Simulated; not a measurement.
# GaP (F-43m): zero-pressure volume and bulk modulus with r²SCAN + D3(BJ)-ATM

What volume and stiffness does r²SCAN + D3(BJ)-ATM give for GaP (F-43m)?

Program: an electronic-structure code. Level of theory: DFT r²SCAN + D3(BJ)-ATM, scalar-relativistic, plane waves, PAW. These are calculated values, not measurements.

**Experimental background.**

“Selective Growth of GaP Crystals on CMOS-Compatible Si Nanotip Wafers by Gas Source Molecular Beam Epitaxy”, 2024, pmc:10995952 quotes, for a bulk crystal of GaP: lattice constant a 5.4505 Å.

From “Phosphorous dimerization in GaP at high pressure”, 2017, arxiv:1709.06667, for a bulk crystal of GaP: bulk modulus 87.5 ± 0.6 GPa.

The runs below are set against these values where they give the same quantity.

## Step 1: Starting point

Symmetry: F-43m, No. 216, cubic system. The conventional cell has a = 5.451 Å, b = 5.451 Å, c = 5.451 Å, α = 90.00°, β = 90.00°, γ = 90.00°. Ga (site symmetry -43m) has 4 P at 2.36 Å in its first shell of neighbours. Around P (site symmetry -43m) lie 4 Ga at 2.36 Å.

Structure file:

```cif
data_structure
_symmetry_space_group_name_H-M 'P 1'
_symmetry_Int_Tables_number 1
_cell_length_a 3.8541
_cell_length_b 3.8541
_cell_length_c 3.8541
_cell_angle_alpha 60.000
_cell_angle_beta 60.000
_cell_angle_gamma 60.000
_cell_volume 40.48
loop_
_atom_site_label
_atom_site_type_symbol
_atom_site_fract_x
_atom_site_fract_y
_atom_site_fract_z
_atom_site_occupancy
Ga1 Ga 0.00000 0.00000 0.00000 1
P1 P 0.75000 0.75000 0.75000 1
```

At PBE, an earlier run found 2.51 GPa for this cell of 20.240 Å³/atom (8×8×8 mesh), gap on the mesh 1.64 eV.

## Step 2: At the given cell

input.yaml reads:

```yaml
crystal:
  lattice:
    - [0.0, 2.7252500963, 2.7252500963]
    - [2.7252500963, 0.0, 2.7252500963]
    - [2.7252500963, 2.7252500963, 0.0]
  atoms:
    - { symbol: Ga, position: [0.0, 0.0, 0.0] }
    - { symbol: P, position: [0.75, 0.75, 0.75] }
basis:
  ecutwfc: 500
  ecutrho_ratio: 4
kpoints:
  mp_grid: { grid: [8, 8, 8] }
hamiltonian:
  xc: r2scan
  dispersion: d3bjatm
scf:
  occupations: { method: gaussian, width: 0.05 }
output:
  forces: true
  stress: true
  eigenvalues: true
```

Command:

```
dft run input.yaml --threads 4 --pin off --max-ram 8192MiB --backend cpu --events-out ev --progress --plain --runs-dir out
```

The log of the run, shortened:

```text
Warning: RAYON_NUM_THREADS=4 ignored (pool sized by the plan → 4); use --threads N
[...]
Pseudopotentials: kind: paw
Pseudopotential: Ga, paw, valence charge 13, recommended cutoff 500 eV (meta_gga), Ga.paw
Pseudopotential: P, paw, valence charge 5, recommended cutoff 500 eV (meta_gga), P.paw
Functional definition: r2SCAN
[...]
Crystal: 2 atoms, lattice volume = 40.481 Å³
Basis set: ecut = 500 eV, 965 PW (Γ), exchange–correlation on 120×120×120 points (64 copies of the dense FFT grid, shifted against one another)
Bands: 13, of which v1, the nominal top of the filled ones, is band 9 counted from 1 (8 counted from 0)
Symmetry: 24 space group operations
Space group: F-43m (ITA 216), of the structure as read, at distance tolerance 3.4e-5 Å
k-points: 29 of 512 (time reversal used)
[...]
SCF iter   1: F=—  HF=-4550.739375 eV  |F-HF|=—  |Δ(HF+E_count)|=         —  Δρ=8.76e-3  dr2=1.84e-2  dr2_τ=7.36e-3  ethr=1.77e-3  ⟨swp⟩=5.9  Hψ=2432  notcnv=0
[...]
SCF iter   6: F=-4550.748559 eV  HF=-4550.748559 eV  |F-HF|=6.04e-8  |Δ(HF+E_count)|=   6.18e-7  Δρ=9.71e-6  dr2=3.78e-8  dr2_τ=3.42e-9  ethr=5.56e-10  ⟨swp⟩=5.0  Hψ=2265  notcnv=0
[...]
SCF converged after 6 iterations
Free energy (F): -4550.748559 eV
[...]
E sigma→0 (E₀):  -4550.748559 eV
Fermi energy:    7.846589 eV
[...]
--- Forces (eV/Å), atoms counted from 1 ---
  atom   1  Ga    -0.00000000     0.00000000     0.00000000
  atom   2  P      0.00000000    -0.00000000    -0.00000000
[...]
--- Stress (GPa, compression-positive) ---
       -0.877567      -0.000000       0.000000
       -0.000000      -0.877567       0.000000
       -0.000000       0.000000      -0.877567
  P = ⅓ Tr σ = -0.8776 GPa (-8.776 kbar)
--- Band table (eV; the first three rows and the last of 29) ---
  k-point 0: bands = ["-8.0885", "-8.0885", "-8.0885", "-7.9760", "-7.9760", "-6.1260", "6.8999", "6.8999", "6.8999", "9.2652", "11.0728", "11.0728", "11.0728"]
[...]
```

It took 1.3 s on 4 threads of Arm Neoverse V1, shared host; peak memory 0.42 GiB.

Result: volume 20.240 Å³/atom, pressure -0.88 GPa, mesh gap 1.89 eV.

## Step 3: Stepping to 20.122 Å³/atom

Changes to input.yaml since step 2:

```diff
@@ -2,5 +2,5 @@
   lattice:
-    - [0.0, 2.7252500963, 2.7252500963]
-    - [2.7252500963, 0.0, 2.7252500963]
-    - [2.7252500963, 2.7252500963, 0.0]
+    - [0.0, 2.7199250526, 2.7199250526]
+    - [2.7199250526, 0.0, 2.7199250526]
+    - [2.7199250526, 2.7199250526, 0.0]
   atoms:
```

Command:

```
dft run input.yaml --threads 4 --pin off --max-ram 8192MiB --backend cpu --events-out ev --progress --plain --runs-dir out
```

The log of the run, shortened:

```text
Warning: RAYON_NUM_THREADS=4 ignored (pool sized by the plan → 4); use --threads N
[...]
[... 4 set-up lines as earlier in the session ...]
[...]
Crystal: 2 atoms, lattice volume = 40.244 Å³
Basis set: ecut = 500 eV, 965 PW (Γ), exchange–correlation on 120×120×120 points (64 copies of the dense FFT grid, shifted against one another)
Bands: 13, of which v1, the nominal top of the filled ones, is band 9 counted from 1 (8 counted from 0)
[... 2 set-up lines as earlier in the session ...]
k-points: 29 of 512 (time reversal used)
[...]
SCF iter   1: F=—  HF=-4550.739958 eV  |F-HF|=—  |Δ(HF+E_count)|=         —  Δρ=8.76e-3  dr2=1.83e-2  dr2_τ=7.54e-3  ethr=1.77e-3  ⟨swp⟩=5.8  Hψ=2415  notcnv=0
[...]
SCF iter   6: F=-4550.749472 eV  HF=-4550.749473 eV  |F-HF|=6.10e-8  |Δ(HF+E_count)|=   7.02e-7  Δρ=9.51e-6  dr2=3.61e-8  dr2_τ=3.41e-9  ethr=5.56e-10  ⟨swp⟩=5.1  Hψ=2269  notcnv=0
[...]
SCF converged after 6 iterations
Free energy (F): -4550.749472 eV
[...]
E sigma→0 (E₀):  -4550.749472 eV
Fermi energy:    7.916920 eV
[...]
--- Forces (eV/Å), atoms counted from 1 ---
  atom   1  Ga    -0.00000000     0.00000000    -0.00000000
  atom   2  P      0.00000000    -0.00000000    -0.00000000
[...]
--- Stress (GPa, compression-positive) ---
       -0.363714      -0.000000      -0.000000
        0.000000      -0.363714       0.000000
       -0.000000       0.000000      -0.363714
  P = ⅓ Tr σ = -0.3637 GPa (-3.637 kbar)
--- Band table (eV; the first three rows and the last of 29) ---
  k-point 0: bands = ["-8.0232", "-8.0232", "-8.0232", "-7.9088", "-7.9088", "-6.0970", "6.9747", "6.9747", "6.9747", "9.3920", "11.1458", "11.1458", "11.1458"]
[...]
```

It took 1.3 s on 4 threads of Arm Neoverse V1, shared host; peak memory 0.42 GiB.

Read off: volume 20.122 Å³/atom, pressure -0.36 GPa, mesh gap 1.89 eV.

## Step 4: Stepping to 20.040 Å³/atom

Changes to input.yaml since step 3:

```diff
@@ -2,5 +2,5 @@
   lattice:
-    - [0.0, 2.7199250526, 2.7199250526]
-    - [2.7199250526, 0.0, 2.7199250526]
-    - [2.7199250526, 2.7199250526, 0.0]
+    - [0.0, 2.7162452082, 2.7162452082]
+    - [2.7162452082, 0.0, 2.7162452082]
+    - [2.7162452082, 2.7162452082, 0.0]
   atoms:
```

Command:

```
dft run input.yaml --threads 4 --pin off --max-ram 8192MiB --backend cpu --events-out ev --progress --plain --runs-dir out
```

The log of the run, shortened:

```text
Warning: RAYON_NUM_THREADS=4 ignored (pool sized by the plan → 4); use --threads N
[...]
[... 4 set-up lines as earlier in the session ...]
[...]
Crystal: 2 atoms, lattice volume = 40.081 Å³
Basis set: ecut = 500 eV, 965 PW (Γ), exchange–correlation on 120×120×120 points (64 copies of the dense FFT grid, shifted against one another)
Bands: 13, of which v1, the nominal top of the filled ones, is band 9 counted from 1 (8 counted from 0)
[... 2 set-up lines as earlier in the session ...]
k-points: 29 of 512 (time reversal used)
[...]
SCF iter   1: F=—  HF=-4550.739902 eV  |F-HF|=—  |Δ(HF+E_count)|=         —  Δρ=8.76e-3  dr2=1.83e-2  dr2_τ=7.67e-3  ethr=1.77e-3  ⟨swp⟩=5.9  Hψ=2426  notcnv=0
[...]
SCF iter   6: F=-4550.749655 eV  HF=-4550.749655 eV  |F-HF|=6.85e-8  |Δ(HF+E_count)|=   7.54e-7  Δρ=9.77e-6  dr2=3.65e-8  dr2_τ=3.35e-9  ethr=5.56e-10  ⟨swp⟩=5.1  Hψ=2266  notcnv=0
[...]
SCF converged after 6 iterations
Free energy (F): -4550.749655 eV
[...]
E sigma→0 (E₀):  -4550.749655 eV
Fermi energy:    7.965832 eV
[...]
--- Forces (eV/Å), atoms counted from 1 ---
  atom   1  Ga    -0.00000000     0.00000000    -0.00000000
  atom   2  P      0.00000000    -0.00000000     0.00000000
[...]
--- Stress (GPa, compression-positive) ---
       -0.000191      -0.000000      -0.000000
        0.000000      -0.000191       0.000000
        0.000000       0.000000      -0.000191
  P = ⅓ Tr σ = -0.0002 GPa (-0.002 kbar)
--- Band table (eV; the first three rows and the last of 29) ---
  k-point 0: bands = ["-7.9778", "-7.9778", "-7.9778", "-7.8620", "-7.8620", "-6.0768", "7.0268", "7.0268", "7.0268", "9.4801", "11.1965", "11.1965", "11.1965"]
[...]
```

It took 1.3 s on 4 threads of Arm Neoverse V1, shared host; peak memory 0.42 GiB.

This gives: volume 20.040 Å³/atom, pressure 0.00 GPa, gap on the mesh 1.88 eV.

## Step 5: Volume × 0.98 of the new zero

Changes to input.yaml since step 4:

```diff
@@ -2,5 +2,5 @@
   lattice:
-    - [0.0, 2.7162452082, 2.7162452082]
-    - [2.7162452082, 0.0, 2.7162452082]
-    - [2.7162452082, 2.7162452082, 0.0]
+    - [0.0, 2.6980148253, 2.6980148253]
+    - [2.6980148253, 0.0, 2.6980148253]
+    - [2.6980148253, 2.6980148253, 0.0]
   atoms:
```

Command:

```
dft run input.yaml --threads 4 --pin off --max-ram 8192MiB --backend cpu --events-out ev --progress --plain --runs-dir out
```

The log of the run, shortened:

```text
Warning: RAYON_NUM_THREADS=4 ignored (pool sized by the plan → 4); use --threads N
[...]
[... 4 set-up lines as earlier in the session ...]
[...]
Crystal: 2 atoms, lattice volume = 39.279 Å³
Basis set: ecut = 500 eV, 965 PW (Γ), exchange–correlation on 120×120×120 points (64 copies of the dense FFT grid, shifted against one another)
Bands: 13, of which v1, the nominal top of the filled ones, is band 9 counted from 1 (8 counted from 0)
[... 2 set-up lines as earlier in the session ...]
k-points: 29 of 512 (time reversal used)
[...]
SCF iter   1: F=—  HF=-4550.734064 eV  |F-HF|=—  |Δ(HF+E_count)|=         —  Δρ=8.80e-3  dr2=1.83e-2  dr2_τ=8.34e-3  ethr=1.77e-3  ⟨swp⟩=5.9  Hψ=2471  notcnv=0
[...]
SCF iter   6: F=-4550.744977 eV  HF=-4550.744978 eV  |F-HF|=9.26e-8  |Δ(HF+E_count)|=   9.87e-7  Δρ=1.08e-5  dr2=4.52e-8  dr2_τ=4.05e-9  ethr=5.56e-10  ⟨swp⟩=5.2  Hψ=2273  notcnv=0
[...]
SCF converged after 6 iterations
Free energy (F): -4550.744977 eV
[...]
E sigma→0 (E₀):  -4550.744977 eV
Fermi energy:    8.211378 eV
[...]
--- Forces (eV/Å), atoms counted from 1 ---
  atom   1  Ga    -0.00000000     0.00000000     0.00000000
  atom   2  P      0.00000000     0.00000000     0.00000000
[...]
--- Stress (GPa, compression-positive) ---
        1.906719      -0.000000      -0.000000
        0.000000       1.906719       0.000000
       -0.000000       0.000000       1.906719
  P = ⅓ Tr σ = 1.9067 GPa (19.067 kbar)
--- Band table (eV; the first three rows and the last of 29) ---
  k-point 0: bands = ["-7.7510", "-7.7510", "-7.7510", "-7.6282", "-7.6282", "-5.9756", "7.2893", "7.2893", "7.2893", "9.9229", "11.4513", "11.4513", "11.4513"]
[...]
```

Run time: 1.3 s. Hardware: 4 threads of Arm Neoverse V1, shared host; peak memory 0.42 GiB.

Result: volume 19.640 Å³/atom, pressure 1.91 GPa, mesh gap 1.84 eV.

## Step 6: Volume × 1.02 of the new zero

Changes to input.yaml since step 5:

```diff
@@ -2,5 +2,5 @@
   lattice:
-    - [0.0, 2.6980148253, 2.6980148253]
-    - [2.6980148253, 0.0, 2.6980148253]
-    - [2.6980148253, 2.6980148253, 0.0]
+    - [0.0, 2.7342341113, 2.7342341113]
+    - [2.7342341113, 0.0, 2.7342341113]
+    - [2.7342341113, 2.7342341113, 0.0]
   atoms:
```

Command:

```
dft run input.yaml --threads 4 --pin off --max-ram 8192MiB --backend cpu --events-out ev --progress --plain --runs-dir out
```

The log of the run, shortened:

```text
Warning: RAYON_NUM_THREADS=4 ignored (pool sized by the plan → 4); use --threads N
[...]
[... 4 set-up lines as earlier in the session ...]
[...]
Crystal: 2 atoms, lattice volume = 40.882 Å³
Basis set: ecut = 500 eV, 1037 PW (Γ), exchange–correlation on 120×120×120 points (64 copies of the dense FFT grid, shifted against one another)
Bands: 13, of which v1, the nominal top of the filled ones, is band 9 counted from 1 (8 counted from 0)
[... 2 set-up lines as earlier in the session ...]
k-points: 29 of 512 (time reversal used)
[...]
SCF iter   1: F=—  HF=-4550.736649 eV  |F-HF|=—  |Δ(HF+E_count)|=         —  Δρ=8.77e-3  dr2=1.85e-2  dr2_τ=7.07e-3  ethr=1.77e-3  ⟨swp⟩=5.9  Hψ=2404  notcnv=0
[...]
SCF iter   6: F=-4550.745305 eV  HF=-4550.745305 eV  |F-HF|=6.42e-8  |Δ(HF+E_count)|=   5.41e-7  Δρ=1.01e-5  dr2=4.05e-8  dr2_τ=3.43e-9  ethr=5.56e-10  ⟨swp⟩=5.0  Hψ=2260  notcnv=0
[...]
SCF converged after 6 iterations
Free energy (F): -4550.745305 eV
[...]
E sigma→0 (E₀):  -4550.745305 eV
Fermi energy:    7.729107 eV
[...]
--- Forces (eV/Å), atoms counted from 1 ---
  atom   1  Ga    -0.00000000     0.00000000    -0.00000000
  atom   2  P      0.00000000    -0.00000000     0.00000000
[...]
--- Stress (GPa, compression-positive) ---
       -1.712540       0.000000      -0.000000
        0.000000      -1.712540       0.000000
        0.000000       0.000000      -1.712540
  P = ⅓ Tr σ = -1.7125 GPa (-17.125 kbar)
--- Band table (eV; the first three rows and the last of 29) ---
  k-point 0: bands = ["-8.1980", "-8.1980", "-8.1980", "-8.0887", "-8.0887", "-6.1744", "6.7751", "6.7751", "6.7751", "9.0531", "10.9507", "10.9507", "10.9507"]
[...]
```

Run time: 1.3 s. Hardware: 4 threads of Arm Neoverse V1, shared host; peak memory 0.42 GiB.

Read off: volume 20.441 Å³/atom, pressure -1.71 GPa, mesh gap 1.91 eV.

## Step 7: Volume × 0.96 of the new zero

Changes to input.yaml since step 6:

```diff
@@ -2,5 +2,5 @@
   lattice:
-    - [0.0, 2.7342341113, 2.7342341113]
-    - [2.7342341113, 0.0, 2.7342341113]
-    - [2.7342341113, 2.7342341113, 0.0]
+    - [0.0, 2.6795346917, 2.6795346917]
+    - [2.6795346917, 0.0, 2.6795346917]
+    - [2.6795346917, 2.6795346917, 0.0]
   atoms:
```

Command:

```
dft run input.yaml --threads 4 --pin off --max-ram 8192MiB --backend cpu --events-out ev --progress --plain --runs-dir out
```

The log of the run, shortened:

```text
Warning: RAYON_NUM_THREADS=4 ignored (pool sized by the plan → 4); use --threads N
[...]
[... 4 set-up lines as earlier in the session ...]
[...]
Crystal: 2 atoms, lattice volume = 38.478 Å³
Basis set: ecut = 500 eV, 941 PW (Γ), exchange–correlation on 120×120×120 points (64 copies of the dense FFT grid, shifted against one another)
Bands: 13, of which v1, the nominal top of the filled ones, is band 9 counted from 1 (8 counted from 0)
[... 2 set-up lines as earlier in the session ...]
k-points: 29 of 512 (time reversal used)
[...]
SCF iter   1: F=—  HF=-4550.718168 eV  |F-HF|=—  |Δ(HF+E_count)|=         —  Δρ=8.82e-3  dr2=1.82e-2  dr2_τ=9.09e-3  ethr=1.77e-3  ⟨swp⟩=6.1  Hψ=2491  notcnv=0
[...]
SCF iter   6: F=-4550.730228 eV  HF=-4550.730228 eV  |F-HF|=1.09e-7  |Δ(HF+E_count)|=   1.25e-6  Δρ=1.21e-5  dr2=5.83e-8  dr2_τ=4.83e-9  ethr=5.56e-10  ⟨swp⟩=5.3  Hψ=2281  notcnv=0
[...]
SCF converged after 6 iterations
Free energy (F): -4550.730228 eV
[...]
E sigma→0 (E₀):  -4550.730228 eV
Fermi energy:    8.463005 eV
[...]
--- Forces (eV/Å), atoms counted from 1 ---
  atom   1  Ga    -0.00000000     0.00000000     0.00000000
  atom   2  P      0.00000000     0.00000000    -0.00000000
[...]
--- Stress (GPa, compression-positive) ---
        4.029388       0.000000      -0.000000
       -0.000000       4.029388       0.000000
       -0.000000       0.000000       4.029388
  P = ⅓ Tr σ = 4.0294 GPa (40.294 kbar)
--- Band table (eV; the first three rows and the last of 29) ---
  k-point 0: bands = ["-7.5172", "-7.5172", "-7.5172", "-7.3869", "-7.3869", "-5.8704", "7.5632", "7.5632", "7.5632", "10.3822", "11.7155", "11.7155", "11.7155"]
[...]
```

It took 1.2 s on 4 threads of Arm Neoverse V1, shared host; peak memory 0.42 GiB.

Read off: volume 19.239 Å³/atom, pressure 4.03 GPa, mesh gap 1.80 eV.

## Step 8: Volume × 1.04 of the new zero

Changes to input.yaml since step 7:

```diff
@@ -2,5 +2,5 @@
   lattice:
-    - [0.0, 2.6795346917, 2.6795346917]
-    - [2.6795346917, 0.0, 2.6795346917]
-    - [2.6795346917, 2.6795346917, 0.0]
+    - [0.0, 2.7519893758, 2.7519893758]
+    - [2.7519893758, 0.0, 2.7519893758]
+    - [2.7519893758, 2.7519893758, 0.0]
   atoms:
```

Command:

```
dft run input.yaml --threads 4 --pin off --max-ram 8192MiB --backend cpu --events-out ev --progress --plain --runs-dir out
```

The log of the run, shortened:

```text
Warning: RAYON_NUM_THREADS=4 ignored (pool sized by the plan → 4); use --threads N
[...]
[... 4 set-up lines as earlier in the session ...]
[...]
Crystal: 2 atoms, lattice volume = 41.684 Å³
Basis set: ecut = 500 eV, 1067 PW (Γ), exchange–correlation on 120×120×120 points (64 copies of the dense FFT grid, shifted against one another)
Bands: 13, of which v1, the nominal top of the filled ones, is band 9 counted from 1 (8 counted from 0)
[... 1 set-up line as earlier in the session ...]
Space group: F-43m (ITA 216), of the structure as read, at distance tolerance 3.5e-5 Å
k-points: 29 of 512 (time reversal used)
[...]
SCF iter   1: F=—  HF=-4550.725195 eV  |F-HF|=—  |Δ(HF+E_count)|=         —  Δρ=8.71e-3  dr2=1.85e-2  dr2_τ=6.53e-3  ethr=1.77e-3  ⟨swp⟩=5.9  Hψ=2416  notcnv=0
[...]
SCF iter   6: F=-4550.732828 eV  HF=-4550.732828 eV  |F-HF|=4.48e-8  |Δ(HF+E_count)|=   3.91e-7  Δρ=9.29e-6  dr2=3.58e-8  dr2_τ=2.91e-9  ethr=5.56e-10  ⟨swp⟩=5.0  Hψ=2255  notcnv=0
[...]
SCF converged after 6 iterations
Free energy (F): -4550.732828 eV
[...]
E sigma→0 (E₀):  -4550.732828 eV
Fermi energy:    7.501181 eV
[...]
--- Forces (eV/Å), atoms counted from 1 ---
  atom   1  Ga    -0.00000000     0.00000000     0.00000000
  atom   2  P      0.00000000    -0.00000000    -0.00000000
[...]
--- Stress (GPa, compression-positive) ---
       -3.249438       0.000000       0.000000
       -0.000000      -3.249438       0.000000
       -0.000000       0.000000      -3.249438
  P = ⅓ Tr σ = -3.2494 GPa (-32.494 kbar)
--- Band table (eV; the first three rows and the last of 29) ---
  k-point 0: bands = ["-8.4117", "-8.4117", "-8.4117", "-8.3086", "-8.3086", "-6.2686", "6.5335", "6.5335", "6.5335", "8.6410", "10.7133", "10.7134", "10.7134"]
[...]
```

Run time: 1.3 s. Hardware: 4 threads of Arm Neoverse V1, shared host; peak memory 0.43 GiB.

This gives: volume 20.842 Å³/atom, pressure -3.25 GPa, gap on the mesh 1.94 eV.

## Step 9: Energy and pressure against volume

Energies have the smearing extrapolated to zero and count from the lowest point.

| volume (Å³/atom) | energy (meV/atom) | pressure (GPa) |
| --- | --- | --- |
| 19.239 | 9.71 | 4.03 |
| 19.640 | 2.34 | 1.91 |
| 20.040 | 0.00 | 0.00 |
| 20.441 | 2.17 | -1.71 |
| 20.842 | 8.41 | -3.25 |

volume (Å³/atom), energy (meV/atom) and a bar:
```
    19.24        9.7 ##############################
    19.64        2.3 #######
    20.04        0.0 
    20.44        2.2 #######
    20.84        8.4 ##########################
```

## Step 10: Summary of results

| quantity | value |
| --- | --- |
| V0 | 20.041 Å³/atom |
| B0 | 90 GPa |
| gap on the mesh | 1.88 eV |
| dispersion energy | -134 meV/atom |
| time in all | 8.9 s |

What this shows: r²SCAN + D3(BJ)-ATM puts the minimum at 20.04 Å³/atom, -1.0 % from the cell given, which stood at 2.5 GPa under PBE, with a bulk modulus of 90 GPa. Against the measured lattice constant a of GaP, 5.4505 Å (quoted in “Selective Growth of GaP Crystals on CMOS-Compatible Si Nanotip Wafers by Gas Source Molecular Beam Epitaxy”, 2024, pmc:10995952), the calculated 5.432 Å is off by -0.3 %. The calculation is for 0 K without zero-point motion. A measured bulk modulus of GaP is 87.5 GPa (“Phosphorous dimerization in GaP at high pressure”, 2017, arxiv:1709.06667); the calculated 90 GPa misses it by +3.1 %.
